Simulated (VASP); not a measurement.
InAs:

```
CELL_PARAMETERS angstrom
4.31140 0.00000 0.00000
-2.15570 3.73378 0.00000
0.00000 0.00000 7.08879
ATOMIC_POSITIONS crystal
In 0.33333 0.66667 0.00059
In 0.66667 0.33333 0.50059
As 0.33333 0.66667 0.37491
As 0.66667 0.33333 0.87491
```

Measurements of this composition are mostly on another form, of space group No. 216.

* Program: VASP 6.6.1
* Task: relaxation of cell and atoms
* Functional: optB88-vdW
* Potentials or basis: VASP PAW PBE potentials, release 64 (In_d, As)
* Cutoff: 600 eV
* k mesh: 7 × 7 × 4
* Occupations: fermi-dirac, width 0.05 eV
* Spin: no spin polarisation

At the start: pressure 1.8 GPa; volume 28.53 Å³/atom.

**Question.** How do energy, volume and symmetry change on relaxing?

**Answer.** Over 7 steps the energy falls by 5.4 meV/atom and the volume is 29.50 Å³/atom (+3.4 %); space group P6_3mc (No. 186, to 0.05 Å).

The path:
```csv
step,energy change (eV),largest force (eV/Å),pressure (GPa),volume (Å³)
1,0.0000,0.0192,1.83,114.11
2,-0.0185,0.0007,-0.60,119.59
3,-0.0215,0.0046,-0.03,118.03
4,-0.0215,0.0049,0.05,117.95
5,-0.0215,0.0042,0.04,117.95
6,-0.0215,0.0053,0.04,117.96
7,-0.0215,0.0033,0.00,118.01
```

Final structure:
```xyz
4
Lattice="4.3582 0.0000 0.0000 -2.1791 3.7743 0.0000 0.0000 0.0000 7.1742" Properties=species:S:1:pos:R:3 pbc="T T T"
In    0.0000    2.5162    0.0054
In    2.1791    1.2581    3.5925
As    0.0000    2.5162    2.6885
As    2.1791    1.2581    6.2755
```

Caveat: the PAW data sets were made with another functional, which shifts forces and pressure a little.

The optB88-vdW cell relaxation behind this (4 atoms in its input) took 18 min of wall time on one MPI rank of Intel Xeon Platinum 8488C (Sapphire Rapids). The command was `mpirun -np 1 vasp_std > vasp.out`. The host was shared with other jobs, which can slow a run.
